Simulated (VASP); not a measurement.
## BaSrO2: single point with PBEsol

BaSrO2:

```
Ba Sr O
1.0
     1.87250    1.08109    6.15111
    -1.87250    1.08109    6.15111
     0.00000   -2.16218    6.15111
Ba Sr O
1 1 2
Direct
  0.00000 0.00000 0.00000
  0.50000 0.50000 0.50000
  0.75498 0.75498 0.75498
  0.24502 0.24502 0.24502
```

The cell comes from a database or a generator and needn't be the stable form of this composition.

```json
{"Program": "VASP 6.6.1", "Task": "single point", "Functional": "PBEsol", "Potentials or basis": "VASP PAW PBE potentials, release 64 (Ba_sv, Sr_sv, O)", "Cutoff": "520 eV", "k mesh": "9 × 9 × 9", "Occupations": "gaussian, width 0.05 eV", "Spin": "no spin polarisation", "Dipole correction": "no", "Further INCAR settings": "ALGO = Fast; EDIFF = 1e-06; NBANDS = 24"}
```

* Pressure: 1.5 GPa
* Largest force: 0.116 eV/Å
* Band gap on the k mesh: 2.47 eV, direct

Forces on the atoms (eV/Å):
```
Ba   0.000  0.000  0.000
Sr   0.000  0.000  0.000
O    0.000  0.000  0.116
O    0.000  0.000 -0.116
```

Levels at points of the mesh, in eV from the valence-band top:
```tsv
k point	band 14	band 15	band 16	band 17	band 18	band 19
(0.00, 0.00, 0.00)	-0.08	-0.08	-0.05	3.79	4.93	5.43
```

It took 3.9 min on 1 thread of Intel(R) Xeon(R) 6975P-C (Granite Rapids) (shared host), peak memory 0.43 GiB.

Caveat: the PAW data sets were made with another functional, which shifts forces and pressure a little; spin-orbit coupling is left out, which moves the levels of the heavy elements; an odd mesh through Γ misses points on the zone boundary, where band edges often lie.
